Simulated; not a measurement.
# SiO2: rattled cells, part 2 of 2

This session takes SiO2 and sets out to compute energies and forces of randomly disturbed cells.

DFT r2SCAN, scalar-relativistic, plane waves, PAW.

**7. Point rms move = 0.642 Å**

File input.yaml:

```yaml
crystal:
  lattice:
    - [-2.4950385429, 2.4403258043, 3.7436398154]
    - [2.2934093536, -2.5114634837, 3.6608958599]
    - [2.3013341664, 2.3177591072, -3.7887478302]
  atoms:
    - { symbol: Si, position: [0.0433849524, -0.044521974, 0.1755738664] }
    - { symbol: Si, position: [0.7911375266, 0.3959162785, 0.6347385355] }
    - { symbol: O, position: [1.0928057868, 0.6131107168, 0.8256318812] }
    - { symbol: O, position: [0.2382976549, 0.1678979211, 0.3002667283] }
    - { symbol: O, position: [0.7606771659, 0.1096208754, 0.0807170919] }
    - { symbol: O, position: [0.8236969134, 0.0079761823, 0.4830718966] }
basis:
  ecutwfc: 500
kpoints:
  mp_grid: { grid: [8, 8, 8] }
hamiltonian:
  xc: r2scan
scf:
  occupations: { method: gaussian, width: 0.05 }
output:
  forces: true
  stress: true
  eigenvalues: true
  write_density: true
  write_potential: true
  elf: true
  volumetric_format: npy
```

The run is started by

```bash
> dft run input.yaml --threads 2 --pin off --max-ram 5120MiB --backend cpu --events-out ev --progress --plain --runs-dir out
```

Log:

```text
Warning: RAYON_NUM_THREADS=2 ignored (pool sized by the plan → 2); use --threads N
Engine: dft, aarch64-unknown-linux-gnu
Pseudopotentials: kind: paw
Pseudopotential: Si, paw, valence charge 4, recommended cutoff 500 eV (meta_gga), Si.paw
Pseudopotential: O, paw, valence charge 6, recommended cutoff 500 eV (meta_gga), O.paw
Functional definition: r2SCAN
  parameter k0 = 0.174
  parameter k1 = 0.065
  parameter a1 = 4.9479
  exchange = r2scan_x(k0 = k0, k1 = k1, a1 = a1)
  correlation = r2scan_c
Crystal: 6 atoms, lattice volume = 80.730 Å³
Basis set: ecut = 500 eV, 2059 PW (Γ), exchange–correlation on 160×160×160 points (64 copies of the dense FFT grid, shifted against one another)
Bands: 22, of which v1, the nominal top of the filled ones, is band 16 counted from 1 (15 counted from 0)
Symmetry: 1 space group operations
Space group: P1 (ITA 1), of the structure as read, at distance tolerance 4.3e-5 Å
k-points: 260 of 512 (time reversal used)
Non-local potential: Si, projectors of the file, l = 0: 2, l = 1: 2, l = 2: 2
Non-local potential: O, projectors of the file, l = 0: 2, l = 1: 2, l = 2: 1
PAW form: soft (Blöchl's): semilocal exchange-correlation on the pseudo side does not see the compensation charge
PAW frozen core: Si, regenerated for the run's functional (the file was generated under x = pbe(κ = 0.804, μ = 0.2195149727645171), c = pbe(β = 0.06672455060314922))
PAW frozen core: O, regenerated for the run's functional (the file was generated under x = pbe(κ = 0.804, μ = 0.2195149727645171), c = pbe(β = 0.06672455060314922))
PAW one-centre angular grid: Si, 302 points (default); XC on 160 Gauss nodes
PAW one-centre angular grid: O, 302 points (default); XC on 160 Gauss nodes
Initial density: superposition of atomic densities (neutral atoms: chi_scale 0, normalization atom), corrected by the library's trained network
Initial wavefunctions: pseudopotential atomic-orbital guess
Functional: x = r2scan, c = r2scan; τ floored in thin density (d = 2e-4 eV/Å³)
SCF iter   1: F=—  HF=-3532.088041 eV  |F-HF|=—  |Δ(HF+E_count)|=         —  Δρ=2.55e-2  dr2=3.43e-1  dr2_τ=1.27e0  ethr=1.77e-3  ⟨swp⟩=7.0  Hψ=37107  notcnv=0  defer=154
preconditioner: auto → LDOS  [metal: Δε(μ)=0.013 eV  Ē_g=14.540 eV  σ=0.050 eV  W_gap=0.14  n_scr=14 (ndim 8)  ℏωp=23.4 eV  f_vac=0.138  D(μ)=3.31/eV (n_scr^D=24)  β→1.0]
SCF iter   2: F=—  HF=-3532.225546 eV  |F-HF|=—  |Δ(HF+E_count)|=   1.38e-1  Δρ=1.19e-2  dr2=5.89e-2  dr2_τ=1.72e-2  ethr=1.07e-3  ⟨swp⟩=2.6  Hψ=13039  notcnv=0  defer=415
SCF iter   3: F=—  HF=-3532.215435 eV  |F-HF|=—  |Δ(HF+E_count)|=   1.01e-2  Δρ=3.28e-3  dr2=6.57e-3  dr2_τ=8.85e-4  ethr=1.84e-4  ⟨swp⟩=2.0  Hψ=10350  notcnv=0  defer=415
SCF iter   4: F=—  HF=-3532.214991 eV  |F-HF|=—  |Δ(HF+E_count)|=   4.44e-4  Δρ=1.27e-3  dr2=1.22e-3  dr2_τ=6.53e-5  ethr=2.05e-5  ⟨swp⟩=2.7  Hψ=9829  notcnv=0  defer=415
SCF iter   5: F=—  HF=-3532.214973 eV  |F-HF|=—  |Δ(HF+E_count)|=   1.83e-5  Δρ=7.92e-4  dr2=4.36e-4  dr2_τ=1.90e-5  ethr=3.81e-6  ⟨swp⟩=1.0  Hψ=5305  notcnv=0  defer=415
SCF iter   6: F=—  HF=-3532.214966 eV  |F-HF|=—  |Δ(HF+E_count)|=   6.67e-6  Δρ=5.11e-4  dr2=2.10e-4  dr2_τ=7.94e-6  ethr=1.36e-6  ⟨swp⟩=1.0  Hψ=5305  notcnv=0  defer=415
SCF iter   7: F=—  HF=-3532.214945 eV  |F-HF|=—  |Δ(HF+E_count)|=   2.13e-5  Δρ=2.16e-4  dr2=3.74e-5  dr2_τ=1.22e-6  ethr=6.55e-7  ⟨swp⟩=1.0  Hψ=5305  notcnv=0  defer=415
SCF iter   8: F=—  HF=-3532.214941 eV  |F-HF|=—  |Δ(HF+E_count)|=   3.98e-6  Δρ=5.21e-5  dr2=1.64e-6  dr2_τ=2.15e-7  ethr=1.17e-7  ⟨swp⟩=2.4  Hψ=7982  notcnv=0  defer=415
SCF iter   9: F=-3532.214941 eV  HF=-3532.214941 eV  |F-HF|=1.23e-10  |Δ(HF+E_count)|=   5.86e-8  Δρ=1.13e-5  dr2=7.17e-8  dr2_τ=1.07e-8  ethr=3.13e-10  ⟨swp⟩=15.2  Hψ=46086  notcnv=0
SCF 1 converged in 9 iterations: F = -3532.214941 eV  dr2 = 7.17e-8
SCF converged after 9 iterations
Free energy (F): -3532.214941 eV
Harris-Foulkes:  -3532.214941 eV  (|F-HF|=1.23e-10)
Internal energy: -3532.211083 eV  (E = F + TS)
E sigma→0 (E₀):  -3532.213012 eV
Entropy (-TS):   -0.003857 eV (-0.643 meV/atom)
Fermi energy:    3.242505 eV
--- Per-component energies (eV) ---
  E_band       = -169.156928
  E_kinetic    = 823.523388
  E_local      = -2235.648333  (includes V_loc(G=0)·N_el)
  E_nonlocal   = 261.807978
  E_hartree    = 821.048782
  E_xc         = -401.630354
  E_vxc        = -532.020151  (∫ρ·V_xc dr)
  E_paw        = -1687.834540  (= ΣΔE_a)
  E_vpaw       = -162.759911  (= ΣTr[D̂ρ^β])
  E_aug_tail   = 0.004313  (compensation charges beyond the density's cutoff)
  E_vtau       = 33.833803  (kinetic-family band-sum trace: ∫τ·v_τ [+ j·A + Jᵃ·Aᵃ] dr)
  E_ewald      = -1113.201688
  E_core_change = -0.280630  (= ΣΔE_core)
  E_smearing   = -0.003857  (= −TS)
  E_closure    = -0.000000  (closes the sum)
  Σ components = -3532.214941   (vs F -3532.214941, Δ=0.00e0)
--- Forces (eV/Å), atoms counted from 1 ---
  atom   1  Si   -17.90470261   -17.16276000   -73.81583503
  atom   2  Si   -10.08101897    -8.03844324   -17.17235740
  atom   3  O      3.15827877     6.59023905    12.22308120
  atom   4  O     23.07779936    24.03051902    81.99275631
  atom   5  O      1.26266678    -6.12357689    -2.77781299
  atom   6  O      0.48700772     0.70397421    -0.45005865
  max |Σ_I F_I| component: 2.27e-4 eV/Å
--- Stress (GPa, compression-positive) ---
       23.792087      17.748826      65.205731
       17.748846      28.472509      57.717949
       65.205757      57.717977     193.757336
  P = ⅓ Tr σ = 82.0073 GPa (820.073 kbar)
--- Band table (eV; the first three rows and the last of 260) ---
  k-point 0: bands = ["-20.2960", "-18.2340", "-16.1931", "-14.8507", "-5.5344", "-4.1371", "-3.8870", "-3.1097", "-2.0983", "-1.3199", "-1.0193", "-0.2703", "0.2287", "1.4760", "1.9842", "2.4829", "3.3139", "7.0292", "8.2504", "10.4419", "12.7484", "13.3070"]
  k-point 1: bands = ["-20.2516", "-18.2995", "-16.1723", "-14.8757", "-5.4773", "-4.4686", "-3.6221", "-2.9893", "-2.1352", "-1.2153", "-0.9596", "-0.3507", "0.0455", "1.4476", "1.9454", "2.7154", "3.2870", "6.9187", "8.5112", "10.3757", "12.5401", "13.3200"]
  k-point 2: bands = ["-20.1340", "-18.4632", "-16.1244", "-14.9386", "-5.3644", "-4.7580", "-3.4546", "-2.6936", "-2.1970", "-1.2017", "-0.9174", "-0.4738", "-0.0714", "1.4749", "1.8941", "2.8462", "3.4724", "6.7088", "8.9445", "10.1730", "12.4497", "13.2727"]
  k-point 259: bands = ["-20.1666", "-18.3037", "-16.3467", "-14.8936", "-5.7313", "-4.2487", "-3.3538", "-2.6135", "-1.9941", "-1.7587", "-0.6902", "-0.0106", "0.2878", "1.0919", "1.6110", "2.3323", "3.5050", "6.8383", "8.5787", "10.3032", "12.5922", "14.0978"]
```

It took 81 s on 2 threads of Arm Neoverse V1, shared host; peak memory 0.87 GiB.

Density in a lattice plane of the grid's cell (edges 5.12 and 5.00 Å, at 0.008 of the third edge), which holds O.

Ten even steps from '0' (0.01 e/Å³) to '9' (7.23 e/Å³):
```
000000000000001244321000
000000000000001222100000
000000000000000110000000
000000000000000000000000
000000000000000000000000
000000000000000000000000
000000000000000000000111
100000000000000000013432
100000000000000000247752
000000000000000002589852
000000000000000013798521
000000000000000014664210
000000000000000012321000
000001110000000001100000
000012210000000000000000
000133210000000000000100
001232100000000000111110
001221000000000011233210
011100000000000124543100
000000000000000245542100
```
Columns run along the first of these edges and rows up along the second, over one cell in 24 and 20 even steps from the bottom left corner. Atoms in the plane (fractional): O at (0.82, 0.48).

ELF in the same plane.

Values, 12 rows by 12 columns:
```
0.13 0.11 0.04 0.01 0.01 0.17 0.68 0.85 0.83 0.78 0.53 0.10
0.03 0.03 0.02 0.01 0.02 0.30 0.71 0.82 0.77 0.51 0.12 0.03
0.40 0.29 0.10 0.01 0.02 0.19 0.51 0.55 0.31 0.07 0.12 0.33
0.77 0.56 0.20 0.03 0.01 0.04 0.10 0.08 0.04 0.27 0.67 0.80
0.82 0.58 0.22 0.07 0.04 0.02 0.01 0.03 0.31 0.73 0.78 0.81
0.78 0.48 0.25 0.23 0.25 0.10 0.02 0.15 0.68 0.73 0.37 0.77
0.57 0.40 0.27 0.53 0.55 0.20 0.03 0.38 0.80 0.68 0.64 0.77
0.34 0.11 0.35 0.77 0.66 0.19 0.04 0.51 0.78 0.74 0.56 0.36
0.10 0.10 0.57 0.84 0.60 0.12 0.06 0.37 0.40 0.22 0.21 0.38
0.05 0.35 0.84 0.77 0.36 0.04 0.05 0.10 0.17 0.44 0.70 0.65
0.14 0.81 0.80 0.47 0.10 0.01 0.06 0.35 0.69 0.73 0.84 0.60
0.36 0.64 0.40 0.10 0.01 0.02 0.37 0.77 0.78 0.71 0.80 0.31
```
Columns run along the first of these edges and rows up along the second, over one cell in 12 and 12 even steps from the bottom left corner. Atoms in the plane (fractional): O at (0.82, 0.48).

Both are smooth fields of the valence electrons: close to the nuclei they are not physical.

Maxima of ELF outside the ion cores: 0.90 beside O, off the lines to its neighbours, 0.6 Å from O; 0.87 beside Si, off the lines to its neighbours, 1.0 Å from Si; 0.87 on the O–Si line, 0.6 Å from O.

**8. rms move = 0.179 Å**

File input.yaml:

```yaml
crystal:
  lattice:
    - [-2.4224135754, 2.4109830693, 3.4863316162]
    - [2.5662374399, -2.5212383823, 3.6474418382]
    - [2.4009093869, 2.4997341937, -3.5562439094]
  atoms:
    - { symbol: Si, position: [-0.0018199434, -0.0408201628, -0.0059444623] }
    - { symbol: Si, position: [0.7053324844, 0.2665616551, 0.486562672] }
    - { symbol: O, position: [1.0142815894, 0.6468457682, 0.8915098423] }
    - { symbol: O, position: [0.4082376628, 0.2886351106, 0.4185163618] }
    - { symbol: O, position: [0.7714257923, 0.1112239316, 0.1448125524] }
    - { symbol: O, position: [0.8525424146, -0.0224463026, 0.5645430338] }
basis:
  ecutwfc: 500
kpoints:
  mp_grid: { grid: [8, 8, 8] }
hamiltonian:
  xc: r2scan
scf:
  occupations: { method: gaussian, width: 0.05 }
output:
  forces: true
  stress: true
  eigenvalues: true
```

The run is started by

```bash
> dft run input.yaml --threads 2 --pin off --max-ram 5120MiB --backend cpu --events-out ev --progress --plain --runs-dir out
```

Log:

```text
Warning: RAYON_NUM_THREADS=2 ignored (pool sized by the plan → 2); use --threads N
[... 10 set-up lines as earlier in the session ...]
Crystal: 6 atoms, lattice volume = 86.952 Å³
Basis set: ecut = 500 eV, 2189 PW (Γ), exchange–correlation on 144×160×160 points (64 copies of the dense FFT grid, shifted against one another)
Bands: 22, of which v1, the nominal top of the filled ones, is band 16 counted from 1 (15 counted from 0)
[... 2 set-up lines as earlier in the session ...]
k-points: 260 of 512 (time reversal used)
[... 10 set-up lines as earlier in the session ...]
SCF iter   1: F=—  HF=-3554.467638 eV  |F-HF|=—  |Δ(HF+E_count)|=         —  Δρ=8.40e-3  dr2=6.86e-2  dr2_τ=6.47e-1  ethr=1.77e-3  ⟨swp⟩=7.0  Hψ=34189  notcnv=0  defer=18
preconditioner: auto → none  [insulator: Δε(μ)=4.660 eV  Ē_g=16.995 eV  σ=0.050 eV  W_gap=1.00  n_scr=14 (ndim 8)  ℏωp=22.5 eV  f_vac=0.199  D(μ)=0.00/eV (n_scr^D=0)  ε∞_Penn≈2.8]
SCF iter   2: F=—  HF=-3554.599523 eV  |F-HF|=—  |Δ(HF+E_count)|=   1.32e-1  Δρ=5.85e-3  dr2=1.37e-2  dr2_τ=3.21e-3  ethr=2.14e-4  ⟨swp⟩=3.0  Hψ=14348  notcnv=0  defer=365
SCF iter   3: F=—  HF=-3554.598610 eV  |F-HF|=—  |Δ(HF+E_count)|=   9.13e-4  Δρ=2.54e-3  dr2=3.94e-3  dr2_τ=5.03e-4  ethr=4.27e-5  ⟨swp⟩=2.0  Hψ=9919  notcnv=0  defer=105
automatic band count: iteration 3 solves 21 bands in place of 22: the levels show a gap, and the empty bands left out lie too high to hold charge; the band table lists the bands solved (type scf.n_extra_bands for more)
SCF iter   4: F=—  HF=-3554.598215 eV  |F-HF|=—  |Δ(HF+E_count)|=   3.95e-4  Δρ=8.95e-4  dr2=4.99e-4  dr2_τ=1.05e-4  ethr=1.23e-5  ⟨swp⟩=2.0  Hψ=8754  notcnv=0  defer=105
SCF iter   5: F=—  HF=-3554.598140 eV  |F-HF|=—  |Δ(HF+E_count)|=   7.48e-5  Δρ=1.93e-4  dr2=1.60e-5  dr2_τ=2.33e-6  ethr=1.56e-6  ⟨swp⟩=2.4  Hψ=9670  notcnv=0  defer=105
SCF iter   6: F=—  HF=-3554.598141 eV  |F-HF|=—  |Δ(HF+E_count)|=   1.02e-6  Δρ=7.14e-5  dr2=2.75e-6  dr2_τ=2.77e-7  ethr=4.99e-8  ⟨swp⟩=2.0  Hψ=8578  notcnv=0  defer=105
SCF iter   7: F=—  HF=-3554.598142 eV  |F-HF|=—  |Δ(HF+E_count)|=   9.59e-7  Δρ=2.09e-5  dr2=2.83e-7  dr2_τ=3.31e-8  ethr=8.59e-9  ⟨swp⟩=2.0  Hψ=8651  notcnv=0  defer=105
SCF iter   8: F=-3554.598142 eV  HF=-3554.598142 eV  |F-HF|=1.19e-8  |Δ(HF+E_count)|=   5.27e-8  Δρ=5.58e-6  dr2=1.04e-8  dr2_τ=1.78e-9  ethr=3.13e-10  ⟨swp⟩=8.7  Hψ=26688  notcnv=0
SCF 1 converged in 8 iterations: F = -3554.598142 eV  dr2 = 1.04e-8
SCF converged after 8 iterations
Free energy (F): -3554.598142 eV
Harris-Foulkes:  -3554.598142 eV  (|F-HF|=1.19e-8)
Internal energy: -3554.598142 eV  (E = F + TS)
E sigma→0 (E₀):  -3554.598142 eV
Fermi energy:    3.923971 eV
--- Per-component energies (eV) ---
  E_band       = -199.499821
  E_kinetic    = 808.118017
  E_local      = -2212.853960  (includes V_loc(G=0)·N_el)
  E_nonlocal   = 240.299287
  E_hartree    = 809.585413
  E_xc         = -399.458935
  E_vxc        = -529.048439  (∫ρ·V_xc dr)
  E_paw        = -1683.733570  (= ΣΔE_a)
  E_vpaw       = -158.786378  (= ΣTr[D̂ρ^β])
  E_aug_tail   = 0.004253  (compensation charges beyond the density's cutoff)
  E_vtau       = 33.596880  (kinetic-family band-sum trace: ∫τ·v_τ [+ j·A + Jᵃ·Aᵃ] dr)
  E_ewald      = -1116.278017
  E_core_change = -0.280630  (= ΣΔE_core)
  E_smearing   = -0.000000  (= −TS)
  E_closure    = 0.000000  (closes the sum)
  Σ components = -3554.598142   (vs F -3554.598142, Δ=0.00e0)
--- Forces (eV/Å), atoms counted from 1 ---
  atom   1  Si     9.24686362    -6.73405902     8.19081207
  atom   2  Si   -11.86900761    19.38186104    11.41947217
  atom   3  O     -8.77200815     2.83151934    -5.65544108
  atom   4  O      7.20327492   -16.79449509   -12.53414746
  atom   5  O      0.78071411    -1.04320946     0.41955912
  atom   6  O      3.41016312     2.35840611    -1.84026944
  max |Σ_I F_I| component: 2.29e-5 eV/Å
--- Stress (GPa, compression-positive) ---
        8.974024     -28.483335      -5.278969
      -28.483320      13.185927      19.014846
       -5.278985      19.014846      11.648045
  P = ⅓ Tr σ = 11.2693 GPa (112.693 kbar)
--- Band table (eV; the first three rows and the last of 260) ---
  k-point 0: bands = ["-20.2272", "-18.8605", "-17.5952", "-15.3947", "-7.8945", "-5.2959", "-4.5424", "-3.9364", "-2.5649", "-1.9385", "-1.6003", "-1.1209", "-0.4444", "-0.2233", "0.8577", "1.5473", "6.2075", "9.4570", "11.4344", "11.6833", "12.2920"]
  k-point 1: bands = ["-20.1815", "-18.9076", "-17.6008", "-15.4269", "-7.7688", "-5.2413", "-4.6127", "-3.8774", "-2.5834", "-1.9875", "-1.7065", "-1.1295", "-0.4443", "-0.2321", "0.8311", "1.4756", "6.5850", "9.6254", "11.1121", "11.7911", "12.2961"]
  k-point 2: bands = ["-20.0537", "-19.0390", "-17.6136", "-15.5037", "-7.4144", "-5.2420", "-4.6822", "-3.7456", "-2.6478", "-2.1174", "-1.9163", "-1.2273", "-0.4091", "-0.2181", "0.7979", "1.3179", "7.5222", "9.9708", "10.7496", "11.7034", "12.2130"]
  k-point 259: bands = ["-19.7259", "-19.3604", "-17.6551", "-15.6179", "-6.6361", "-5.6537", "-4.4712", "-3.2221", "-2.6312", "-2.3862", "-2.3382", "-1.7290", "-0.5673", "0.1896", "0.4711", "1.1192", "9.0634", "9.5721", "10.2240", "10.9061", "11.5227"]
```

It took 60 s on 2 threads of Arm Neoverse V1, shared host; peak memory 0.88 GiB.

**9. All points together**

The scan, with free energies counted from the undisturbed cell:

| rms move (Å) | ΔE (meV/atom) | largest force (eV/Å) | shortest distance (Å) | pressure (GPa) | gap on the mesh (eV) |
| --- | --- | --- | --- | --- | --- |
| 0.000 | 0.0 | 0.19 | 1.62 | -1.3 | 6.70 |
| 0.036 | 448.5 | 8.65 | 1.43 | 54.5 | 7.59 |
| 0.116 | 918.9 | 26.39 | 1.30 | 36.3 | 6.03 |
| 0.179 | 918.9 | 25.43 | 1.33 | 11.3 | 4.57 |
| 0.410 | 1302.1 | 9.28 | 1.57 | -13.9 | 0.34 |
| 0.642 | 4649.5 | 88.50 | 1.10 | 82.0 | 0.00 |

Where the gap reads zero, the mesh chosen for the insulator is on the coarse side.

**10. Summary of results**

What follows sums up all 2 parts.

| quantity | value |
| --- | --- |
| costliest cell | 4649.5 meV/atom at an rms move of 0.642 Å |

**Reading.** The cost runs from 448.5 to 4649.5 meV/atom. Energy over the square of the rms move lies between 7.7 and 336.6 eV/Å² per atom; a harmonic solid under isotropic random moves would keep it roughly constant, while strain and close contacts change it. The gap on the mesh, 6.70 eV at the start, reads zero at rms move = 0.642. The final runs have no spin polarisation, so a magnetic state may lie lower. Where forces pass 15 eV/Å atoms stand far too close, the PAW spheres overlap strongly and those numbers are rough.
